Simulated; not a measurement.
Runs of the program on BaF2 (Frankdicksonite). The structure is cubic, space group Fm-3m (No. 225). The conventional cell has a = 6.200 Å, b = 6.200 Å, c = 6.200 Å, α = 90.00°, β = 90.00°, γ = 90.00°. Around Ba (site symmetry m-3m) lie 8 F at 2.68 Å. Around F (site symmetry -43m) lie 4 Ba at 2.68 Å.

```tsv
task	level	k mesh	atoms under strain	gap on the mesh (eV)	pressure (GPa)
Born charges and dielectric tensor	PBE	8 × 8 × 8	-	(a)	-
phonons	PBEsol	6 × 6 × 6	-	6.72	-
elastic constants	PBEsol	6 × 6 × 6	clamped	6.72	-1.7
elastic constants	PBE	6 × 6 × 6	relaxed	6.85	1.3
```

Alike in all rows: potentials or basis built-in PAW; no spin polarisation; cell as given; cutoff (eV) 420; smearing fixed.

Task: Fill in the values left out.

Result: (a) 6.83.

Caveats: spin-orbit coupling is left out, which moves the levels of the heavy elements; the PAW data sets come from PBE, with cores solved anew for the run's functional, which leaves a small shift of forces and pressure (some runs).

A k mesh can miss the band edges, and the runs leave out spin-orbit coupling on Ba.

Timing: 4 timed runs behind this needed 4.1 to 9.7 s of wall time each, on 2 threads of Arm Neoverse V2. Of these: PBEsol elastic-constant run (3 atoms), 4.1 s; PBEsol phonon run, 8.9 s; PBE elastic-constant run (3 atoms), 9.7 s. Each time covers all that its run computed. The hosts were shared with other jobs. The program was a development build.
